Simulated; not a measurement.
Runs of the program on CdSe (Cadmoselite). It takes space group P6_3mc (No. 186, hexagonal). The conventional cell has a = 4.300 Å, b = 4.300 Å, c = 7.020 Å, α = 90.00°, β = 90.00°, γ = 120.00°. Cd (site symmetry 3m) is surrounded by 4 Se at 2.61 to 2.70 Å. Se (site symmetry 3m) has 4 Cd at 2.61 to 2.70 Å as nearest neighbours.

| task | level | potentials or basis | spin | fixed moment (μB) | cell | k mesh | cutoff (eV) | smearing | search for lower states | basis error allowed | gap on the mesh (eV) | pressure (GPa) | moment (μB) | largest force (eV/Å) |
| --- | --- | --- | --- | --- | --- | --- | --- | --- | --- | --- | --- | --- | --- | --- |
| atomic charges | PBE-LYP | all-electron LAPW, scalar-relativistic | collinear, random start | - | as given | 7 × 7 × 4 | 279 | methfessel-paxton 0.1 eV | - | 0.001 eV/atom | 0.63 | 6.0 | 0.00 | (a) |
| density of states | PBEsol | all-electron PAW datasets made for the crystal | collinear, ferrimagnetic start | - | as given | 7 × 7 × 4 | 340 | fermi-dirac 0.05 eV | - | - | 0.58 | 0.2 | 0.00 | 0.27 |
| band structure | rPW86-PBE | all-electron LAPW, inner shells corrected to Dirac's equation | collinear, ferromagnetic start | 1.0 | volume scaled by 0.88 | 7 × 7 × 4 | 287 | gaussian 0.05 eV | - | 0.002 eV/atom | - | 18.2 | - | 0.48 |
| projected density of states | PBE exchange only | all-electron LAPW, scalar-relativistic | off | - | cell strained at random at fixed volume | 7 × 7 × 4 | 289 | fermi-dirac 0.1 eV | - | 0.001 eV/atom | 0.58 | 11.1 | - | 0.57 |
| density of states | PBEsol | all-electron LAPW, point nuclei | non-collinear, antiferromagnetic start | - | as given | 5 × 5 × 3 | 279 | methfessel-paxton 0.1 eV | - | 0.001 eV/atom | (b) | 0.2 | 0.00 | 0.27 |
| single point | r2SCAN+D3(BJ) | all-electron LAPW, Dirac moment of small components | collinear, program default start | - | atoms moved at random, drawn with an rms of 0.15 Å | 7 × 7 × 4 | 350 | methfessel-paxton 0.05 eV | off | 0.001 eV/atom | 1.21 | 2.3 | 0.00 | 2.05 |

Problem. Fill in the values left out.

Solution. (a) 0.31; (b) 0.57.

Caveats: the starting moments weren't kept (some runs); the program warned that the printed levels may be off, so bands, gaps and densities of states are rough (some runs); the total moment is fixed, so each spin has its own Fermi level (some runs); the program listed the state as in doubt (some runs); the dispersion damping was fitted for another functional or another form of the correction (some runs).

A k mesh can miss the band edges, and the runs leave out spin-orbit coupling on Cd, Se.

The runs don't all hold the same shells in valence.

Runs at the PBE level aren't shown here.

Cost: 6 timed runs behind this (inputs of 4 atoms) took 78 s to 8.1 min of wall time each (median 1.8 min), on 2 threads of Arm Neoverse V1 or Arm Neoverse V2. Of these: rPW86-PBE band structure, 99 s; r2SCAN+D3(BJ) single point, 8.1 min. Launch command: `dft run input.yaml --threads 2 --pin off --max-ram 6144MiB --backend cpu --events-out ev --progress --plain --runs-dir out`. Each time covers all that its run computed. The hosts were shared, so the times are rough. The program was a development build.
